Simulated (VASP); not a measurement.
# Relaxation of the cell: which electronic threshold (eV) is enough?

VASP 6.6.1, relaxation of the cell. Wanted: cell volume within 1 %; lattice lengths within 0.4 %; shortest distances from each atom, periodic images included within 0.02 Å.

Each entry is the loosest tested value from which on all tighter ones lie within half of the tolerance of the tightest run of that material's series.

| Material | Functional | Cell volume: electronic threshold (eV) | Lattice lengths: electronic threshold (eV) | Shortest distances from each atom, periodic images included: electronic threshold (eV) |
|---|---|---|---|---|
| Sr (Fm-3m) | PBE | 1e-6 | 1e-6 | 1e-6 |
| CoTi (Pm-3m) | LDA | 1e-5 | ≤ 0.0001 | ≤ 0.0001 |
| RbBr (Fm-3m) | LDA | 1e-5 | 1e-5 | 1e-5 |
| AgI (F-43m) | PBE | 1e-5 | 1e-5 | ≤ 0.0001 |
| EuS (Fm-3m) | PBEsol+U | 1e-5 | 1e-5 | ≤ 0.0001 |
| Ti (P6/mmm) | RPBE | 1e-5 | 1e-5 | ≤ 0.0001 |

A ≤ means that even the loosest run tried was enough; a > means that the value before the tightest run was still off, so the need isn't settled.

Cost: 6 timed runs behind this needed 9.2 to 80 min of wall time each (median 13 min), on 1 to 8 MPI ranks of various AMD EPYC and Intel Xeon processors. The hosts were shared, so the times are rough.
